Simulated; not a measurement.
# Ga2O3: Zn on a Ga site

Aim: put Zn on a Ga site into a supercell of Ga2O3, relax it, and see where its spin, its levels and any extra charge sit.

Computed with an electronic-structure code (DFT PBE, scalar-relativistic, plane waves, PAW, unless a step's input says otherwise).

## 1. The system as given

Symmetry: C2/m, No. 12, monoclinic system. Conventional cell: a = 12.214 Å, b = 3.037 Å, c = 5.798 Å, α = 90.00°, β = 103.83°, γ = 90.00°. Ga (site symmetry m) has 4 O at 1.83 to 1.86 Å as nearest neighbours. Ga (site symmetry m) has 6 O at 1.94 to 2.07 Å as nearest neighbours. O (site symmetry m) is surrounded by 3 Ga at 1.83 to 1.94 Å. Around O (site symmetry m) lie 4 Ga at 1.86 to 2.07 Å.

Coordinates:

```
CELL_PARAMETERS angstrom
0.00000 -6.07420 0.00000
4.72101 1.51855 5.63001
-7.49299 1.51855 5.63001
ATOMIC_POSITIONS crystal
Ga 0.19865 0.48780 0.30680
Ga 0.44865 0.98780 0.80680
Ga 0.69865 0.48780 0.30680
Ga 0.94865 0.98780 0.80680
Ga 0.05135 0.01220 0.19320
Ga 0.30135 0.51220 0.69320
Ga 0.55135 0.01220 0.19320
Ga 0.80135 0.51220 0.69320
Ga 0.07851 0.81567 0.49835
Ga 0.32850 0.31567 0.99835
Ga 0.57851 0.81567 0.49835
Ga 0.82851 0.31567 0.99835
Ga 0.17150 0.68433 0.00165
Ga 0.42150 0.18433 0.50165
Ga 0.67149 0.68433 0.00165
Ga 0.92149 0.18433 0.50165
O 0.02745 0.21940 0.89040
O 0.52745 0.21940 0.89040
O 0.27745 0.71940 0.39040
O 0.77745 0.71940 0.39040
O 0.22255 0.28060 0.60960
O 0.72255 0.28060 0.60960
O 0.47255 0.78060 0.10960
O 0.97255 0.78060 0.10960
O 0.14080 0.45490 0.10830
O 0.39080 0.95490 0.60830
O 0.64080 0.45490 0.10830
O 0.89080 0.95490 0.60830
O 0.10920 0.04510 0.39170
O 0.35920 0.54510 0.89170
O 0.60920 0.04510 0.39170
O 0.85920 0.54510 0.89170
O 0.06415 0.62420 0.63240
O 0.56415 0.62420 0.63240
O 0.31415 0.12420 0.13240
O 0.81415 0.12420 0.13240
O 0.18585 0.87580 0.86760
O 0.68585 0.87580 0.86760
O 0.43585 0.37580 0.36760
O 0.93585 0.37580 0.36760
```

The runs take a perfect supercell of 40 atoms; the defect goes to fractional position (0.199, 0.488, 0.307).

## 2. The perfect supercell

input.yaml reads:

```yaml
crystal:
  lattice:
    - [0.0, -6.0742, -1.0e-06]
    - [4.721011, 1.51855, 5.630009]
    - [-7.492989, 1.51855, 5.630009]
  atoms:
    - { symbol: Ga, position: [0.19865, 0.4878, 0.3068] }
    - { symbol: Ga, position: [0.44865, 0.9878, 0.8068] }
    - { symbol: Ga, position: [0.69865, 0.4878, 0.3068] }
    - { symbol: Ga, position: [0.94865, 0.9878, 0.8068] }
    - { symbol: Ga, position: [0.05135, 0.0122, 0.1932] }
    - { symbol: Ga, position: [0.30135, 0.5122, 0.6932] }
    - { symbol: Ga, position: [0.55135, 0.0122, 0.1932] }
    - { symbol: Ga, position: [0.80135, 0.5122, 0.6932] }
    - { symbol: Ga, position: [0.078505, 0.81567, 0.49835] }
    - { symbol: Ga, position: [0.328505, 0.31567, 0.99835] }
    - { symbol: Ga, position: [0.578505, 0.81567, 0.49835] }
    - { symbol: Ga, position: [0.828505, 0.31567, 0.99835] }
    - { symbol: Ga, position: [0.171495, 0.68433, 0.00165] }
    - { symbol: Ga, position: [0.421495, 0.18433, 0.50165] }
    - { symbol: Ga, position: [0.671495, 0.68433, 0.00165] }
    - { symbol: Ga, position: [0.921495, 0.18433, 0.50165] }
    - { symbol: O, position: [0.02745, 0.2194, 0.8904] }
    - { symbol: O, position: [0.52745, 0.2194, 0.8904] }
    - { symbol: O, position: [0.27745, 0.7194, 0.3904] }
    - { symbol: O, position: [0.77745, 0.7194, 0.3904] }
    - { symbol: O, position: [0.22255, 0.2806, 0.6096] }
    - { symbol: O, position: [0.72255, 0.2806, 0.6096] }
    - { symbol: O, position: [0.47255, 0.7806, 0.1096] }
    - { symbol: O, position: [0.97255, 0.7806, 0.1096] }
    - { symbol: O, position: [0.1408, 0.4549, 0.1083] }
    - { symbol: O, position: [0.3908, 0.9549, 0.6083] }
    - { symbol: O, position: [0.6408, 0.4549, 0.1083] }
    - { symbol: O, position: [0.8908, 0.9549, 0.6083] }
    - { symbol: O, position: [0.1092, 0.0451, 0.3917] }
    - { symbol: O, position: [0.3592, 0.5451, 0.8917] }
    - { symbol: O, position: [0.6092, 0.0451, 0.3917] }
    - { symbol: O, position: [0.8592, 0.5451, 0.8917] }
    - { symbol: O, position: [0.06415, 0.6242, 0.6324] }
    - { symbol: O, position: [0.56415, 0.6242, 0.6324] }
    - { symbol: O, position: [0.31415, 0.1242, 0.1324] }
    - { symbol: O, position: [0.81415, 0.1242, 0.1324] }
    - { symbol: O, position: [0.18585, 0.8758, 0.8676] }
    - { symbol: O, position: [0.68585, 0.8758, 0.8676] }
    - { symbol: O, position: [0.43585, 0.3758, 0.3676] }
    - { symbol: O, position: [0.93585, 0.3758, 0.3676] }
basis:
  ecutwfc: 420
  fft_grid_basis: typed
kpoints:
  mp_grid: { grid: [2, 2, 1] }
hamiltonian:
  xc: pbe
  pseudopotentials: { kind: paw }
scf:
  occupations: { method: gaussian, width: 0.05 }
output:
  forces: true
  stress: false
  eigenvalues: true
  bader: false
  write_density: true
  volumetric_format: npy
```

Run with:

```sh
dft run input.yaml --threads 4 --pin off --max-ram 10240MiB --backend cpu --events-out ev --progress --plain --runs-dir out
```

The program printed, shortened:

```text
Warning: RAYON_NUM_THREADS=4 ignored (pool sized by the plan → 4); use --threads N
[...]
Pseudopotentials: kind: paw
Pseudopotential: Ga, paw, valence charge 13, recommended cutoff 420 eV (normal), Ga.paw
Pseudopotential: O, paw, valence charge 6, recommended cutoff 420 eV (normal), O.paw
Functional definition: PBE
[...]
Crystal: 40 atoms, lattice volume = 417.692 Å³
Basis set: ecut = 420 eV, 8183 PW (Γ), exchange–correlation on 90×108×128 points (8 copies of the dense FFT grid, shifted against one another)
Bands: 216, of which v1, the nominal top of the filled ones, is band 176 counted from 1 (175 counted from 0)
Symmetry: 8 space group operations
Space group: C2/m (ITA 12), of the structure as read, at distance tolerance 7.5e-5 Å
[...]
SCF iter   7: F=-74159.723568 eV  HF=-74159.723568 eV  |F-HF|=4.13e-9  |Δ(HF+E_count)|=   1.86e-7  Δρ=2.97e-6  dr2=3.35e-8  ethr=2.84e-11  ⟨swp⟩=8.8  Hψ=3325  notcnv=0
[...]
SCF converged after 7 iterations
Free energy (F): -74159.723568 eV
[...]
E sigma→0 (E₀):  -74159.723568 eV
Fermi energy:    9.442352 eV
[...]
--- Forces (eV/Å), atoms counted from 1 ---
  atom   1  Ga     0.10252927     0.00080564     0.06159616
  atom   2  Ga     0.10252927     0.00080564     0.06159616
  atom   3  Ga     0.10252927     0.00080564     0.06159616
  atom   4  Ga     0.10252927     0.00080564     0.06159616
  atom   5  Ga    -0.10252927    -0.00080564    -0.06159616
  atom   6  Ga    -0.10252927    -0.00080564    -0.06159616
  atom   7  Ga    -0.10252927    -0.00080564    -0.06159616
  atom   8  Ga    -0.10252927    -0.00080564    -0.06159616
[...]
--- Band table (eV) ---
[...]
```

Wall time 12 s (4 threads of Arm Neoverse N1, shared host); peak memory 1.8 GiB.

(Part 1 of 4 ends here.)
